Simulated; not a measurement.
A run of the program is set up as follows.

The input input.yaml:

```yaml
crystal:
  lattice:
    - [2.91612407, 0.0, 0.0]
    - [0.0, 2.91612407, 0.0]
    - [0.0, 0.0, 2.91612407]
  atoms:
    - { symbol: Ru, position: [0.0, 0.0, 0.0] }
    - { symbol: Si, position: [0.5, 0.5, 0.5] }
hamiltonian:
  xc: pbesol
  pseudopotentials: { kind: paw }
kpoints:
  mp_grid: { grid: [9, 9, 9] }
  band_path:
    path:
      - [[0.0, 0.0, 0.0], [0.0, 0.5, 0.0], [0.5, 0.5, 0.0], [0.0, 0.0, 0.0], [0.5, 0.5, 0.5], [0.0, 0.5, 0.0]]
      - [[0.5, 0.5, 0.0], [0.5, 0.5, 0.5]]
    npoints: 14
scf:
  occupations: { method: fermi_dirac, width: 0.05 }
  n_extra_bands: 6
output:
  forces: true
  stress: true
  eigenvalues: true
  fatbands: false
```

Potentials or basis: built-in PAW.

The run is started by

```console
$ dft run input.yaml --threads 2 --pin off --max-ram 5632MiB --backend cpu --events-out ev --progress --plain --runs-dir out
```

Task: Predict the pressure.

Result: -1.5 GPa.

Task: What does it give for the band gap on the k mesh?

Result: None (metal or under the smearing width).

Levels at the corners of the path, in eV from the Fermi level:
| point | band 8 | band 9 | band 10 | band 11 | band 12 | band 13 |
| --- | --- | --- | --- | --- | --- | --- |
| Γ | -0.95 | -0.95 | -0.95 | 2.59 | 2.59 | 2.59 |
| X | -3.40 | -3.40 | -0.62 | 1.12 | 5.36 | 8.87 |
| M | -4.31 | -2.55 | -2.55 | 0.62 | 3.28 | 4.38 |
| Γ | -0.95 | -0.95 | -0.95 | 2.59 | 2.59 | 2.59 |
| R | -3.23 | 0.72 | 0.72 | 2.72 | 2.72 | 2.72 |
| X | -3.40 | -3.40 | -0.62 | 1.12 | 5.36 | 8.87 |
| M | -4.31 | -2.55 | -2.55 | 0.62 | 3.28 | 4.38 |
| R | -3.23 | 0.72 | 0.72 | 2.72 | 2.72 | 2.72 |

Caveat: the PAW data sets come from PBE, with cores solved anew for the run's functional, which leaves a small shift of forces and pressure.

Run time: the PBEsol band structure behind this (2 atoms in its input) took 1.2 s of wall time on 2 threads of Intel Xeon Platinum 8259CL (Skylake/Cascade Lake), with a peak memory of 0.34 GiB. The host was shared, so the time is rough. The program was a development build.
